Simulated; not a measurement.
**What DFT gives for Ta2PdS6**

```xyz
9
Lattice="5.8295 1.6182 0.0000 5.8295 -1.6182 0.0000 4.2739 0.0000 -8.8885" Properties=species:S:1:pos:R:3 pbc="T T T"
S     3.3754    0.0000   -6.7460
S    12.5575    0.0000   -2.1425
Pd    0.0000    0.0000    0.0000
S     9.6489    0.0000   -1.1308
S     6.2840    0.0000   -7.7577
Ta    4.9293    0.0000   -2.6103
Ta   11.0036    0.0000   -6.2782
S     6.2864    0.0000   -4.7990
S     9.6465    0.0000   -4.0895
```

Method: r2SCAN, no spin polarisation; PAW, plane waves to 500 eV, 7×7×3 Γ-centred mesh, fermi-dirac occupations (width 0.0102 eV), atoms fixed.

Q: What does the stress say?

A: The pressure is 5.9 GPa (compression positive), so with the atoms held at these fractions the cell would first expand. The principal stresses 5.3, 6.2, 6.4 GPa differ, so its shape would change too.

Q: Describe some of the short contacts.

A: Pd–S at 2.31 Å: least valence density 0.66 e/Å³ and ELF 0.39 there. S–Ta at 2.46 Å: least valence density 0.58 e/Å³ and ELF 0.41 there. These are pseudo-fields; inside the PAW spheres they differ from the all-electron ones.

Q: Which atom feels the largest force, and which way?

A: The largest is on S1 (and as large on other atoms): 0.39 eV/Å, components (-0.38, 0.00, 0.06). It makes 122° with the line to a nearest neighbour, Pd3 at 2.32 Å.

Q: Is it stable against the elements?

A: -0.95 eV an atom against the elements' usual phases (free molecules for gases, crystals otherwise, with no correction for O₂ or N₂), so it is bound against them; other compounds may still compete. Relaxing would lower it.

Q: How is the charge shared?

A: Bader charges in e: Ta +2.11, Pd +0.29, S -0.85 to -0.70. In the mean Ta gives up most and S takes most.

Q: Is there a gap?

A: It is a metal on this mesh, though the bands barely overlap, with about 0.56 states/eV a cell as the mean within 0.25 eV of the Fermi level, mostly Ta d (43 %) and S p (41 %).

Origin: a database entry at a rescaled volume.

Run time: the run behind this (9 atoms in its input) took 2.4 min (wall time) on one thread (processor not recorded). The program was a development build.
